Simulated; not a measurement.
A run of the program:

Contents of input.yaml:

```yaml
crystal:
  lattice:
    - [-1.935, 1.935, 3.98]
    - [1.935, -1.935, 3.98]
    - [1.935, 1.935, -3.98]
  atoms:
    - { symbol: Pd, position: [0.5, 0.5, 0.0] }
    - { symbol: Pd, position: [0.25, 0.75, 0.5] }
    - { symbol: Pd, position: [0.75, 0.25, 0.5] }
    - { symbol: Nb, position: [0.0, 0.0, 0.0] }
hamiltonian:
  xc: pbesol
  pseudopotentials: { kind: paw }
kpoints:
  mp_grid: { grid: [10, 10, 10] }
scf:
  occupations: { method: fermi_dirac, width: 0.05 }
output:
  forces: true
  stress: true
  eigenvalues: true
relax:
  f_tol: 0.01
  max_steps: 40
  cell: { stress_tol: 0.05 }
```

Potentials or basis: built-in PAW.

The run is started by

```console
$ dft run input.yaml --threads 2 --pin off --max-ram 5632MiB --backend cpu --events-out ev --progress --plain --runs-dir out
```

Hardware: 2 threads of AMD EPYC 9R45 96-Core Processor (Zen 5), on a shared host.

Task: How long does it take, and how much memory?

Result: Run time: 8 s on 2 threads of AMD EPYC 9R45 96-Core Processor (Zen 5), with other jobs on the host, peak memory 0.56 GiB. Counts: scf iterations 28, plane waves 1177, k points 102, bands 41, ion steps 4.
